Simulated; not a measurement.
This script for a relaxation of cell and ions of Cd, space group R-3m with the Python package of the program (0.2.0) holds a mistake.

`run_vcrelax.py`:
```python
"""Relax cell and ions of Cd."""

from pathlib import Path

import dft as az
from ase import Atoms
from ase.data import atomic_numbers
from ase.io import write
from ase.neighborlist import neighbor_list
import matplotlib.pyplot as plt
import numpy as np
import spglib

def edges_and_angles(cell):
    cell = np.asarray(cell)
    a, b, c = np.linalg.norm(cell, axis=1)
    cosines = cell[1] @ cell[2] / (b * c), cell[0] @ cell[2] / (a * c), cell[0] @ cell[1] / (a * b)
    return (a, b, c, *np.degrees(np.arccos(cosines)))

structure = (
    az.Lattice.of([1.60802915, 0.92839606, 2.44928741], [-1.60802915, 0.92839606, 2.44928741], [0.0, -1.85679213, 2.44928741])
    .atom("Cd", [0.0, 0.0, 0.0])
)

# only the volume may change
model = (
    structure.calculation()
    .functional(az.Functional.PBESOL)
    .basis(35 * az.Ry)
    .kpoints(10)
    .occupations(az.OccupationsMethod.COLD, width=0.15)
    .relax()
    .elastic("clamped_ion")
    .relax(max_steps=30, fix_cell=["shape"], stress_tolerance=0.1)
    .density()
    .potential()
    .electron_localization_function()
    .output_files(volumetric_format="npy")
)
steps = []


def collect(event):
    if event["event"] == "relax_step":
        steps.append(event["data"])


outcome = model.session().plan().execute(on_event=collect)
r = outcome.report
print("step   energy (eV)     max comp. (eV/A)   P (GPa)  SCF")
for s in steps:
    print(f"{s['step']:4d} {s['lagrangian_ev']:15.5f} {s['allowed_force_max_ev_ang']:12.4f} {s['pressure_gpa']:10.3f} {s['n_scf']:5d}")

first, last = steps[0], steps[-1]
symbols = [site.symbol for site in outcome.lattice.sites]
print(f"energy gained {first['lagrangian_ev'] - last['lagrangian_ev']:.4f} eV in {len(steps) - 1} steps")
for label, vectors in (("before", first["cell_ang"]), ("after", outcome.lattice.cell_ang)):
    print(label, "a b c (A) {:.4f} {:.4f} {:.4f}  angles {:.2f} {:.2f} {:.2f}".format(*edges_and_angles(vectors)), f" V = {abs(np.linalg.det(vectors)):.3f} A^3")
print("final stress xx yy zz (GPa, compression positive):", np.round(np.diag(r["stress_gpa"]), 3) + 0.0)

fractions = [site.position_frac for site in outcome.lattice.sites]
numbers = [atomic_numbers[s] for s in symbols]
for tolerance in (1e-3, 1e-2, 1e-1):
    print(f"space group at {tolerance} A:", spglib.get_spacegroup((outcome.lattice.cell_ang, fractions, numbers), symprec=tolerance))

relaxed = Atoms(symbols, positions=[site.position_ang for site in outcome.lattice.sites], cell=outcome.lattice.cell_ang, pbc=True)
write("relaxed.extxyz", relaxed, format="extxyz")

fig, (top, bottom) = plt.subplots(2, 1, sharex=True, figsize=(4.5, 4))
top.plot([s["lagrangian_ev"] - last["lagrangian_ev"] for s in steps], "o-")
top.set_ylabel("E - E(final) (eV)")
bottom.semilogy([max(s["allowed_force_max_ev_ang"], 1e-6) for s in steps], "s-")
bottom.set(xlabel="step", ylabel="largest force (eV/A)")
fig.tight_layout()
fig.savefig("relax.png", dpi=100)

final = Atoms(symbols, positions=last["positions_ang"], cell=outcome.lattice.cell_ang, pbc=True)
i, j, d = neighbor_list("ijd", final, 4.5)
print("neighbours within 1.2 times the shortest distance of each atom (A)")
for atom in range(len(final)):
    near = [m for m in np.argsort(d) if i[m] == atom]
    shell = [m for m in near if d[m] < 1.2 * d[near[0]]]
    print(f"{symbols[atom]}{atom} ({len(shell)}):", ", ".join(f"{symbols[j[m]]} {d[m]:.3f}" for m in shell))

for key in ("converged", "n_iterations", "n_electrons", "n_kpoints", "n_pw", "n_symmetry_ops", "free_energy_ev", "fermi_energy_ev"):
    print(f"{key:18s} {r[key]}")

folder = Path(outcome.write_results("fields"))
print("densities in e/A^3, potentials in eV, ELF without unit")
for name in sorted(p.name for p in folder.glob("*.npy")):
    field = np.load(folder / name)
    print(f"{name:16s} {str(field.shape):16s} min {field.min():10.4f}  mean {field.mean():10.4f}  max {field.max():10.4f}")
```

```console
$ python run_vcrelax.py
Traceback (most recent call last):
  File "run_vcrelax.py", line 33, in <module>
    .elastic("clamped_ion")
     ~~~~~~~^^^^^^^^^^^^^^^
  ...
dft.errors.InputError: .elastic: this is already a relax run, and a run has one kind. Branch from the calculation before .relax(…) to get a elastic run with the same settings
```
(Library frames cut from the traceback.)

Find the fault and give the corrected script.

The fault: two kinds of run are asked of one calculation. Mended:

```diff
--- before
+++ after
@@ -31,4 +31,2 @@
     .occupations(az.OccupationsMethod.COLD, width=0.15)
-    .relax()
-    .elastic("clamped_ion")
     .relax(max_steps=30, fix_cell=["shape"], stress_tolerance=0.1)
```

With that change:

```console
$ python run_vcrelax.py
step   energy (eV)     max comp. (eV/A)   P (GPa)  SCF
   1     -8184.04397       0.0000     -2.233     5
   2     -8184.05080       0.0000      0.178     5
   3     -8184.05083       0.0000     -0.015     3
   4     -8184.05074       0.0000     -0.024     4
energy gained 0.0068 eV in 3 steps
before a b c (A) 3.0735 3.0735 3.0735  angles 63.09 63.09 63.09  V = 21.939 A^3
after a b c (A) 3.0299 3.0299 3.0299  angles 63.09 63.09 63.09  V = 21.018 A^3
final stress xx yy zz (GPa, compression positive): [ 0.056  0.056 -0.184]
space group at 0.001 A: R-3m (166)
space group at 0.01 A: R-3m (166)
space group at 0.1 A: R-3m (166)
neighbours within 1.2 times the shortest distance of each atom (A)
Cd0 (12): Cd 3.030, Cd 3.030, Cd 3.030, Cd 3.030, Cd 3.030, Cd 3.030, Cd 3.170, Cd 3.170, Cd 3.170, Cd 3.170, Cd 3.170, Cd 3.170
converged          True
n_iterations       4
n_electrons        20.0
n_kpoints          116
n_pw               513
n_symmetry_ops     12
free_energy_ev     -8184.050735946367
fermi_energy_ev    14.996407400679479
densities in e/A^3, potentials in eV, ELF without unit
elf.npy          (24, 24, 24)     min     0.1277  mean     0.2469  max     0.9226
rho.npy          (24, 24, 24)     min     0.0699  mean     0.9516  max    26.5640
v_es.npy         (24, 24, 24)     min   -25.2950  mean    10.0964  max    17.9345
v_tot.npy        (24, 24, 24)     min   -58.6416  mean    -1.0499  max    10.6918
```

`relaxed.extxyz`, as written:
```text
1
Lattice="1.5852027528550865 0.915217234438012 2.4145191300601896 -1.5852027528550865 0.915217234438012 2.4145191300601896 6.568337513726859e-19 -1.8304344738050475 2.4145191281918557" Properties=species:S:1:pos:R:3 pbc="T T T"
Cd       0.00000000       0.00000000       0.00000000
```

Reading the output:
- Total energies depend on the potentials; only differences at equal settings carry meaning. A total without «per atom» is that of the whole cell that was run.
- For a metal this k-point mesh is coarse: on a finer one energies can move by several to tens of meV an atom and pressures by half a GPa or more, differences at one mesh by less.
- An absolute Fermi energy rests on an arbitrary zero of the periodic potential and has no direct meaning.
- Energies along a relaxation are free energies. Rows at an unchanged volume are solved on a plane-wave basis chosen afresh for that cell, so the energy can jump there; the script counts such rows among its steps.
- Edges and angles are those of the cell as typed, here a primitive one, not of the conventional cell.
- Densities and potentials on the grid are those of the valence electrons, and inside the cores they hang on the potentials used.
- This isn't the structure that Cd takes at ambient conditions.
- Run time: 5.9 s on 1 thread of Intel(R) Xeon(R) 6975P-C (Granite Rapids), with other jobs on the host, peak memory 0.51 GiB.
